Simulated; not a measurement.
**LaCoO$_{3}$: which magnetic order is lowest?**

```
La Co O
1.0
     4.62271   -2.71580    0.00000
     4.62271    2.71580    0.00000
    -3.02716    0.00000    4.42467
La Co O
2 2 6
Direct
  0.74981 0.25019 0.75000
  0.25019 0.74981 0.25000
  0.00000 0.50000 0.50000
  0.50000 0.00000 0.00000
  0.30680 0.69320 0.75000
  0.69320 0.30680 0.25000
  0.19610 0.26250 0.20520
  0.73750 0.80390 0.29480
  0.80390 0.73750 0.79480
  0.26250 0.19610 0.70520
```

Computed with plane-wave PAW DFT: PBE with U_eff = 3.3 eV on Co d (all-electron-ortho-atomic projectors), 420 eV cutoff, 5×5×5 Γ-centred mesh, fermi-dirac occupations of width 0.050 eV. The atoms are fixed and numbered as listed; spin is collinear, without spin-orbit coupling.

Different starts of the self-consistent cycle ended in different solutions. Their moments in μB:

```csv
state,Co3,Co4,other atoms together,size of the net moment a cell
A,0.00,0.00,0.00,0.00
B,2.72,-2.72,0.00,0.00
C,-0.01,-0.01,0.01,0.00
```

Site moments are taken in small spheres that don't touch (radius about 0.4 of the atom's shortest bond), so those of the magnetic atoms read low, and they needn't add up to the net moment. State A was run without spin polarisation.

Problem. Which state has the lowest energy at zero smearing, and how far up are the others?

Solution. State C (without moments) is lowest; A (without moments) lies 2.9 meV above it, B (antiparallel, compensated) lies 68 meV above it, all counted an atom of the cell. States C and A carry like moments, so they differ in something else, such as which orbitals of the shells are filled.

The cell is that of a Crystallography Open Database entry, unchanged.

Caveats: atoms and cell are not relaxed, and each state would relax in its own way; the U is a value in common use, not computed for this crystal; one start a pattern, so a lower state of the same pattern may exist; the atoms stand off equilibrium, with forces up to 0.7 eV/Å.
